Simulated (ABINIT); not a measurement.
Write the native input for ABINIT 10.8.3 (patched build) that does the following.

- Task: single point
- Functional: PBE
- Potentials or basis: JTH PAW PBE v2.0
- Cutoff: 599 eV
- k mesh: 7 × 7 × 7
- Occupations: fermi-dirac, width 0.05 eV
- Spin: no spin polarisation
- Fine-grid cutoff: 1197.3 eV
- Exchange and correlation inside the PAW spheres: full angular mesh (pawxcdev 0, this build's default; the released program takes 1)

Crystal: SnPbSe2.

```
CELL_PARAMETERS angstrom
2.15731 1.24552 7.04472
-2.15731 1.24552 7.04472
0.00000 -2.49105 7.04472
ATOMIC_POSITIONS crystal
Pb 0.98951 0.01121 0.99615
Sn 0.51116 0.49860 0.49089
Se 0.24486 0.25438 0.24879
Se 0.75017 0.75579 0.75077
```

The cell comes from a database or a generator and needn't be the stable form of this composition.

The cell isn't the ideal one: atoms moved at random, drawn with an rms of 0.05 Å.

The input as run:

run.abi

```
# Pseudopotentials
pp_dirpath "./"
pseudos "Pb.GGA_PBE-JTH.xml, Sn.GGA_PBE-JTH.xml, Se.GGA_PBE-JTH.xml"

# Structure
acell 7.4721739662 7.4721739662 7.4721739662 Angstrom
rprim
     0.2887127242     0.1666883691     0.9427936946
    -0.2887127242     0.1666883691     0.9427936946
     0.0000000000    -0.3333767381     0.9427936946
ntypat 3
znucl 82 50 34
natom 4
typat 1 2 3 3
xcart
    -0.0468136639     0.0104873162    -0.0220711031
     0.0270850484     0.0348385656    10.5716356829
    -0.0205376074     0.0020501333     5.2696255560
    -0.0121240918     0.0055126915    15.8980909830 Angstrom
chkprim 0
chksymtnons 0
tolsym 1.0e-6

# Plane-wave basis
ecut 22.0
pawecutdg 44.0

# k points
kptopt 1
ngkpt 7 7 7
nshiftk 1
shiftk 0.0 0.0 0.0

# Exchange and correlation
ixc 11

# Bands and occupations
nband 24
occopt 3
tsmear 0.00183747

# SCF cycle
nstep 100
tolvrs 1.0e-9

# Output
iomode 3
prtwf 0
prteig 0
prtebands 0
prtden 1
prtvha 1
prtvclmb 1
prtpot 1
```

Potentials or basis: JTH PAW PBE v2.0.

Command:

```sh
$ abinit run.abi > log 2>&1
```

Results of the run:

```
Pressure                                              : 1.0 GPa
Largest force                                         : 0.155 eV/Å
Band gap on the k mesh                                : 0.14 eV, direct
Valence electrons inside the program's atomic spheres : Pb 11.32; Sn 11.75; Se 3.91, 3.90
```

Caveat: spin-orbit coupling is left out, which as a rule narrows the gap of such compounds by several tenths of an eV; an odd mesh through Γ misses points on the zone boundary, where band edges often lie.

Run time: 21 min on 1 thread of Arm Neoverse V2, on a shared host, peak memory 0.77 GiB.
